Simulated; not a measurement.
Take a crystal in which Au has been replaced by Re on all its sites, with the cell rescaled by a rough guess (in some cases also distorted within its space group) and nothing relaxed:

```cif
data_structure
_symmetry_space_group_name_H-M 'P 1'
_symmetry_Int_Tables_number 1
_cell_length_a 2.9012
_cell_length_b 2.9012
_cell_length_c 7.1130
_cell_angle_alpha 90.000
_cell_angle_beta 90.000
_cell_angle_gamma 120.000
_cell_volume 51.85
loop_
_atom_site_label
_atom_site_type_symbol
_atom_site_fract_x
_atom_site_fract_y
_atom_site_fract_z
_atom_site_occupancy
Pd1 Pd 0.00000 0.00000 0.33796 1
Pt1 Pt 0.66667 0.33333 0.65909 1
Re1 Re 0.33333 0.66667 0.00295 1
```

All numbers below come from an electronic-structure code, DFT PBEsol, scalar-relativistic, plane waves, PAW.

Settings: cutoff 420 eV, Γ-centred mesh 18×18×6 on the computed 3-atom cell, Gaussian smearing of 0.10 eV; no spin polarisation.

**Question.** Will this cell want to expand or contract, and how hard?

**Answer.** The pressure is -33.8 GPa (positive in compression), so the cell would contract.

**Question.** Is it a metal on this mesh?

**Answer.** Yes, a band crosses the Fermi level.

**Question.** What is its energy against the elements in their standard states?

**Answer.** +0.374 eV/atom at this unrelaxed geometry, with the elements in the same functional.

Spin-orbit coupling is left out, which matters for the bands of heavy elements. Spin polarisation was left out, and a magnetic state may lie lower.

Run times: 4 timed runs behind this needed 1.6 to 50 s of wall time each, on 1 to 4 threads (processor not recorded). Of these: PBEsol single point, 50 s on one thread. Launch command of the longest: `dft run input.yaml --threads 1 --pin off --max-ram 1331MiB --backend cpu --events-out ev --progress --plain --runs-dir out`. The program was a development build.
